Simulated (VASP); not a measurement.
# TaN (P6_3/mmc) in VASP: a series of runs

The runs below take TaN through single point, with LDA+U.

Program: VASP 6.6.1. These are calculated values, not measurements. Logs are shortened: lines on timing, memory, paths and dates and some standing lists are left out, and cuts for length are marked.

## 1. Starting point

The structure is hexagonal, space group P6_3/mmc (No. 194). Conventional cell: a = 3.048 Å, b = 3.048 Å, c = 4.918 Å, α = 90.00°, β = 90.00°, γ = 120.00°. Around Ta (site symmetry -3m) lie 6 N at 2.15 Å and 2 Ta at 2.46 Å. Around N (site symmetry -6m2) lie 6 Ta at 2.15 Å.

## 2. Single point, LDA+U, collinear spin, zero start

Input file INCAR:

```
ALGO = Normal
EDIFF = 1E-6
ENCUT = 520
GGA = CA
ISIF = 2
ISMEAR = 0
ISPIN = 2
LASPH = True
LCHARG = False
LDAU = True
LDAUJ = 0 0
LDAUL = 2 -1
LDAUPRINT = 1
LDAUTYPE = 2
LDAUU = 6 0
LMAXMIX = 4
LORBIT = 11
LREAL = False
LWAVE = False
MAGMOM = 0 0 0 0
NBANDS = 28
NELM = 80
PREC = Accurate
SIGMA = 0.05
```

Input file KPOINTS:

```
k-points
0
Gamma
  7 7 4
```

Input file POSCAR:

```
TaN
1.0
    3.0480018400      0.0000000000      0.0000000000
   -1.5240009200      2.6396470300      0.0000000000
    0.0000000000      0.0000000000      4.9179997800
Ta N
2 2
Direct
    0.0000000000      0.0000000000      0.0000000000
    0.0000000000      0.0000000000      0.5000000000
    0.3333333333      0.6666666667      0.2500000000
    0.6666666667      0.3333333333      0.7500000000
```

Potentials or basis: VASP PAW LDA potentials, release 64 (Ta_pv, N).

Run with:

```bash
$ cat potpaw_LDA.64/Ta_pv/POTCAR potpaw_LDA.64/N/POTCAR > POTCAR
$ mpirun -np 1 vasp_std > vasp.out
```

OUTCAR:

```text
EDIFF = 1E-6
   ENCUT = 520
   GGA = CA
   ISIF = 2
   ISMEAR = 0
   ISPIN = 2
   LASPH = True
   LORBIT = 11
   LREAL = False
   NELM = 80
   PREC = Accurate

 ion  position               nearest neighbor table
   1  0.000  0.000  0.000-   3 2.15   4 2.15   4 2.15   3 2.15   4 2.15   3 2.15   2 2.46   2 2.46

   2  0.000  0.000  0.500-   3 2.15   4 2.15   4 2.15   3 2.15   4 2.15   3 2.15   1 2.46   1 2.46

   3  0.333  0.667  0.250-   1 2.15   2 2.15   1 2.15   2 2.15   1 2.15   2 2.15
   4  0.667  0.333  0.750-   1 2.15   2 2.15   1 2.15   2 2.15   1 2.15   2 2.15

  LATTYP: Found a hexagonal cell.
 ALAT       =     3.0480018400
 C/A-ratio  =     1.6135160142

  Lattice vectors:

 A1 = (   3.0480018400,   0.0000000000,   0.0000000000)
 A2 = (  -1.5240009200,   2.6396470300,   0.0000000000)
 A3 = (   0.0000000000,   0.0000000000,   4.9179997800)

Analysis of symmetry for initial positions (statically):
=====================================================================
 Subroutine PRICEL returns:
 Original cell was already a primitive cell.

 Routine SETGRP: Setting up the symmetry group for a
 hexagonal supercell.

 Subroutine GETGRP returns: Found 24 space group operations
 (whereof 12 operations were pure point group operations)
 out of a pool of 24 trial point group operations.

The static configuration has the point symmetry D_3d.
 The point group associated with its full space group is D_6h.

Analysis of symmetry for dynamics (positions and initial velocities):
=====================================================================
 Subroutine PRICEL returns:
 Original cell was already a primitive cell.

 Routine SETGRP: Setting up the symmetry group for a
 hexagonal supercell.

 Subroutine GETGRP returns: Found 24 space group operations
 (whereof 12 operations were pure point group operations)
 out of a pool of 24 trial point group operations.

The dynamic configuration has the point symmetry D_3d.
 The point group associated with its full space group is D_6h.

Analysis of structural, dynamic, and magnetic symmetry:
=====================================================================
 Subroutine PRICEL returns:
 Original cell was already a primitive cell.

 Routine SETGRP: Setting up the symmetry group for a
 hexagonal supercell.

 Subroutine GETGRP returns: Found 24 space group operations
 (whereof 12 operations were pure point group operations)
 out of a pool of 24 trial point group operations.

The overall configuration has the point symmetry D_3d.
 The point group associated with its full space group is D_6h.

 Subroutine INISYM returns: Found 24 space group operations
 (whereof 12 operations are pure point group operations),
 and found     1 'primitive' translations

----------------------------------------------------------------------------------------

                                     Primitive cell

  volume of cell :      39.5685

[... 156 lines left out ...]
 occupancies and eigenvectors

  o =  0.2076  v =  0.9724  0.0000  0.0000 -0.2334 -0.0000  0.0000  0.0000  0.0000  0.0000  0.0000      0.0000  0.0000  0.0000  0.0000  0.0000  0.0000  0.0000  0.0000  0.0000  0.0000
  o =  0.2076  v =  0.0000 -0.2334 -0.0000 -0.0000  0.9724  0.0000  0.0000  0.0000  0.0000  0.0000      0.0000  0.0000  0.0000  0.0000  0.0000  0.0000  0.0000  0.0000  0.0000  0.0000
  o =  0.2076  v =  0.0000  0.0000  0.0000  0.0000  0.0000  0.9723  0.0000  0.0000 -0.2336 -0.0000      0.0000  0.0000  0.0000  0.0000  0.0000  0.0000  0.0000  0.0000  0.0000  0.0000
  o =  0.2076  v =  0.0000  0.0000  0.0000  0.0000  0.0000  0.0000 -0.2336 -0.0000 -0.0000  0.9723      0.0000  0.0000  0.0000  0.0000  0.0000  0.0000  0.0000  0.0000  0.0000  0.0000
  o =  0.2511  v =  0.0000  0.0000  0.0000  0.0000  0.0000 -0.2336  0.0000 -0.0000 -0.9723  0.0000      0.0000  0.0000  0.0000  0.0000  0.0000  0.0000  0.0000  0.0000  0.0000  0.0000
  o =  0.2511  v =  0.0000  0.0000  0.0000  0.0000  0.0000  0.0000  0.9723 -0.0000  0.0000  0.2336      0.0000  0.0000  0.0000  0.0000  0.0000  0.0000  0.0000  0.0000  0.0000  0.0000
  o =  0.2511  v = -0.2334  0.0000 -0.0000 -0.9724  0.0000  0.0000  0.0000  0.0000  0.0000  0.0000      0.0000  0.0000  0.0000  0.0000  0.0000  0.0000  0.0000  0.0000  0.0000  0.0000
  o =  0.2511  v =  0.0000  0.9724 -0.0000  0.0000  0.2334  0.0000  0.0000  0.0000  0.0000  0.0000      0.0000  0.0000  0.0000  0.0000  0.0000  0.0000  0.0000  0.0000  0.0000  0.0000
  o =  0.3956  v = -0.0000 -0.0000 -1.0000  0.0000 -0.0000  0.0000  0.0000  0.0000  0.0000  0.0000      0.0000  0.0000  0.0000  0.0000  0.0000  0.0000  0.0000  0.0000  0.0000  0.0000
  o =  0.3956  v =  0.0000  0.0000  0.0000  0.0000  0.0000 -0.0000 -0.0000 -1.0000  0.0000 -0.0000      0.0000  0.0000  0.0000  0.0000  0.0000  0.0000  0.0000  0.0000  0.0000  0.0000

atom =   2  type =  1  l = 2

 onsite density matrix

spin component  1

  0.2100 -0.0000  0.0000 -0.0099 -0.0000
 -0.0000  0.2488 -0.0000  0.0000 -0.0099
  0.0000 -0.0000  0.3956  0.0000  0.0000
 -0.0099  0.0000  0.0000  0.2488 -0.0000
 -0.0000 -0.0099  0.0000 -0.0000  0.2100

spin component  2

  0.2100 -0.0000  0.0000 -0.0099 -0.0000
 -0.0000  0.2488 -0.0000  0.0000 -0.0099
  0.0000 -0.0000  0.3956  0.0000  0.0000
 -0.0099  0.0000  0.0000  0.2488 -0.0000
 -0.0000 -0.0099  0.0000 -0.0000  0.2100

 occupancies and eigenvectors

  o =  0.2076  v =  0.9724  0.0000 -0.0000  0.2334  0.0000  0.0000  0.0000  0.0000  0.0000  0.0000      0.0000  0.0000  0.0000  0.0000  0.0000  0.0000  0.0000  0.0000  0.0000  0.0000
  o =  0.2076  v =  0.0000 -0.2334  0.0000  0.0000 -0.9724  0.0000  0.0000  0.0000  0.0000  0.0000      0.0000  0.0000  0.0000  0.0000  0.0000  0.0000  0.0000  0.0000  0.0000  0.0000
  o =  0.2076  v =  0.0000  0.0000  0.0000  0.0000  0.0000  0.9723  0.0000 -0.0000  0.2336  0.0000      0.0000  0.0000  0.0000  0.0000  0.0000  0.0000  0.0000  0.0000  0.0000  0.0000
  o =  0.2076  v =  0.0000  0.0000  0.0000  0.0000  0.0000  0.0000 -0.2336  0.0000  0.0000 -0.9723      0.0000  0.0000  0.0000  0.0000  0.0000  0.0000  0.0000  0.0000  0.0000  0.0000
  o =  0.2511  v =  0.0000  0.0000  0.0000  0.0000  0.0000  0.2336  0.0000  0.0000 -0.9723 -0.0000      0.0000  0.0000  0.0000  0.0000  0.0000  0.0000  0.0000  0.0000  0.0000  0.0000
  o =  0.2511  v =  0.0000  0.0000  0.0000  0.0000  0.0000 -0.0000  0.9723  0.0000  0.0000 -0.2336      0.0000  0.0000  0.0000  0.0000  0.0000  0.0000  0.0000  0.0000  0.0000  0.0000
  o =  0.2511  v =  0.2334  0.0000  0.0000 -0.9724 -0.0000  0.0000  0.0000  0.0000  0.0000  0.0000      0.0000  0.0000  0.0000  0.0000  0.0000  0.0000  0.0000  0.0000  0.0000  0.0000
  o =  0.2511  v = -0.0000  0.9724  0.0000  0.0000 -0.2334  0.0000  0.0000  0.0000  0.0000  0.0000      0.0000  0.0000  0.0000  0.0000  0.0000  0.0000  0.0000  0.0000  0.0000  0.0000
  o =  0.3956  v =  0.0000 -0.0000  1.0000  0.0000  0.0000  0.0000  0.0000  0.0000  0.0000  0.0000      0.0000  0.0000  0.0000  0.0000  0.0000  0.0000  0.0000  0.0000  0.0000  0.0000
  o =  0.3956  v =  0.0000  0.0000  0.0000  0.0000  0.0000  0.0000 -0.0000  1.0000 -0.0000  0.0000      0.0000  0.0000  0.0000  0.0000  0.0000  0.0000  0.0000  0.0000  0.0000  0.0000

 number of electron      32.0000002 magnetization       0.0000025

 Free energy of the ion-electron system (eV)
  ---------------------------------------------------
  ext. energy  EPLUGINS =         0.00000000
  ---------------------------------------------------
  free energy    TOTEN  =       -34.68901612 eV

  energy without entropy =      -34.68732682  energy(sigma->0) =      -34.68817147

 E-fermi :  10.5784     XC(G=0): -13.9864

 val. band max:       10.5709318045   @ k =   0.4286   0.1429   0.2500
 cond. band min:      10.7594989288   @ k =   0.0000   0.0000   0.5000
 fundamental gap:      0.1885671243
 Fermi energy:        10.5783704088

 spin component 1

 k-point     1 :       0.0000    0.0000    0.0000
  band No.  band energies     occupation
      1     -27.5471      1.00000
      2     -25.7946      1.00000
      3     -25.7946      1.00000
      4     -25.4213      1.00000
      5     -25.4213      1.00000
      6     -24.5189      1.00000
[... 733 lines left out ...]
     27      20.9616      0.00000
     28      20.9616      0.00000
 Fermi energy:        10.5783704088

 spin component 2

 k-point     1 :       0.0000    0.0000    0.0000
  band No.  band energies     occupation
      1     -27.5471      1.00000
      2     -25.7946      1.00000
      3     -25.7946      1.00000
      4     -25.4213      1.00000
      5     -25.4213      1.00000
      6     -24.5190      1.00000
[... 733 lines left out ...]
     27      20.9616      0.00000
     28      20.9616      0.00000

------------------------ aborting loop because EDIFF is reached ----------------------------------------

  FORCE on cell =-STRESS in cart. coord.  units (eV):
  Direction    XX          YY          ZZ          XY          YZ          ZX
  --------------------------------------------------------------------------------------
  -------------------------------------------------------------------------------------
  Total        8.7757731      8.7757731     31.2019930      0.0000000     -0.0000000      0.0000000
  in kB      355.3418674    355.3418689   1263.4071486      0.0000000     -0.0000000      0.0000000
  external PRESSURE =     658.0302949 kB  Pullay stress =       0.0000000 kB

 VOLUME and BASIS-vectors are now :
 -----------------------------------------------------------------------------
  energy-cutoff  :      520.00
  volume of cell :       39.57
      direct lattice vectors                 reciprocal lattice vectors
     3.048001840  0.000000000  0.000000000     0.328083791  0.189419265  0.000000000
    -1.524000920  2.639647030  0.000000000     0.000000000  0.378838530  0.000000000
     0.000000000  0.000000000  4.917999780     0.000000000  0.000000000  0.203334698

 POSITION                                       TOTAL-FORCE (eV/Angst)
 -----------------------------------------------------------------------------------
      0.00000      0.00000      0.00000        -0.000000     -0.000000      0.000000
      0.00000      0.00000      2.45900        -0.000000     -0.000000      0.000000
     -0.00000      1.75976      1.22950        -0.000000      0.000000      0.000000
      1.52400      0.87988      3.68850         0.000000     -0.000000      0.000000
 -----------------------------------------------------------------------------------
    total drift:                               -0.000000      0.000000      0.000000

  FREE ENERGIE OF THE ION-ELECTRON SYSTEM (eV)
  ---------------------------------------------------
  free  energy   TOTEN  =       -34.6890161170 eV

  energy  without entropy=      -34.6873268230  energy(sigma->0) =      -34.68817147

 total charge

# of ion       s       p       d       tot
------------------------------------------
    1        0.346   6.318   2.570   9.234
    2        0.346   6.318   2.570   9.234
    3        1.226   2.597   0.000   3.823
    4        1.226   2.597   0.000   3.823
--------------------------------------------------
tot          3.144  17.830   5.140  26.114

 magnetization (x)

# of ion       s       p       d       tot
------------------------------------------
    1        0.000  -0.000  -0.000  -0.000
    2        0.000  -0.000  -0.000  -0.000
    3        0.000   0.000   0.000   0.000
    4        0.000   0.000   0.000   0.000
--------------------------------------------------
tot          0.000   0.000  -0.000   0.000
```

Wall time 23 s (1 thread of Intel Xeon Platinum 8488C (Sapphire Rapids), shared host); peak memory 0.17 GiB.

Results:

```
Free energy                                           : -34.6890 eV
Pressure                                              : 65.8 GPa
Band gap on the k mesh                                : none (metal or under the smearing width)
Net moment                                            : 0.00 μB per cell
Valence electrons inside the program's atomic spheres : Ta 9.23; N 3.82
```

Levels at points of the mesh, in eV from the Fermi level:
Spin up:
| k point | band 13 | band 14 | band 15 | band 16 | band 17 | band 18 | band 19 | band 20 |
| --- | --- | --- | --- | --- | --- | --- | --- | --- |
| (0.00, 0.00, 0.00) | -4.06 | -4.06 | -4.05 | -1.67 | -1.67 | -0.30 | -0.30 | 2.35 |
| (0.00, 0.00, 0.50) | -6.48 | -6.48 | -0.45 | -0.45 | 0.18 | 0.18 | 0.18 | 0.18 |
Spin down:
```csv
k point,band 13,band 14,band 15,band 16,band 17,band 18,band 19,band 20
"(0.00, 0.00, 0.00)",-4.06,-4.06,-4.05,-1.67,-1.67,-0.30,-0.30,2.35
"(0.00, 0.00, 0.50)",-6.48,-6.48,-0.45,-0.45,0.18,0.18,0.18,0.18
```

Eigenvalues of the final occupation matrices:
```csv
site,spin,trace,eigenvalues
site 1 d,1,1.31,0.21 0.21 0.25 0.25 0.40
site 1 d,2,1.31,0.21 0.21 0.25 0.25 0.40
site 2 d,1,1.31,0.21 0.21 0.25 0.25 0.40
site 2 d,2,1.31,0.21 0.21 0.25 0.25 0.40
```

Caveat: the pressure on the cell as given is tens of GPa.

## 3. Single point, LDA+U, collinear spin, random start

Input file INCAR:

```
PREC = Accurate
ENCUT = 520
EDIFF = 1E-6
ISMEAR = 0
SIGMA = 0.05
LREAL = False
LASPH = True
NELM = 100
ALGO = Normal
ISIF = 2
LWAVE = False
LCHARG = True
ISPIN = 2
MAGMOM = -0.17 -0.41 0 0
LORBIT = 11
LMAXMIX = 4
LDAU = True
LDAUTYPE = 2
LDAUL = 2 -1
LDAUU = 6 0
LDAUJ = 0 0
LDAUPRINT = 1
GGA = CA
LELF = True
LVHAR = True
NBANDS = 28
```

Input file KPOINTS:

```
regular mesh
0
Gamma
  7 7 4
```

POSCAR is that of step 2.

Potentials or basis: VASP PAW LDA potentials, release 64 (Ta_pv, N).

Run with:

```bash
$ cat potpaw_LDA.64/Ta_pv/POTCAR potpaw_LDA.64/N/POTCAR > POTCAR
$ mpirun -np 1 vasp_std > vasp.out
```

It took 28 s on 1 thread of Intel Xeon Platinum 8488C (Sapphire Rapids), shared host; peak memory 0.18 GiB.

The run converged. Its results:

| Item | Value |
| --- | --- |
| Free energy | -34.6890 eV |
| Pressure | 65.8 GPa |
| Band gap on the k mesh | none (metal or under the smearing width) |
| Net moment | 0.00 μB per cell |
| Valence electrons inside the program's atomic spheres | Ta 9.23; N 3.82 |

Stress tensor (GPa, compression positive):
```
 35.54   0.00   0.00
  0.00  35.54   0.00
  0.00   0.00 126.35
```

Levels at points of the mesh, in eV from the Fermi level:
Spin up:
```tsv
k point	band 13	band 14	band 15	band 16	band 17	band 18	band 19	band 20
(0.00, 0.00, 0.00)	-4.06	-4.06	-4.05	-1.67	-1.67	-0.30	-0.30	2.35
(0.00, 0.00, 0.50)	-6.48	-6.48	-0.45	-0.45	0.18	0.18	0.18	0.18
```
Spin down:
```tsv
k point	band 13	band 14	band 15	band 16	band 17	band 18	band 19	band 20
(0.00, 0.00, 0.00)	-4.06	-4.06	-4.05	-1.67	-1.67	-0.30	-0.30	2.35
(0.00, 0.00, 0.50)	-6.48	-6.48	-0.45	-0.45	0.18	0.18	0.18	0.18
```

Eigenvalues of the final occupation matrices:
| site | spin | trace | eigenvalues |
| --- | --- | --- | --- |
| site 1 d | 1 | 1.31 | 0.21 0.21 0.25 0.25 0.40 |
| site 1 d | 2 | 1.31 | 0.21 0.21 0.25 0.25 0.40 |
| site 2 d | 1 | 1.31 | 0.21 0.21 0.25 0.25 0.40 |
| site 2 d | 2 | 1.31 | 0.21 0.21 0.25 0.25 0.40 |

Caveat: the pressure on the cell as given is tens of GPa. The state reached can hang on the start; a lower one may exist.

(Part 1 of 2 ends here.)
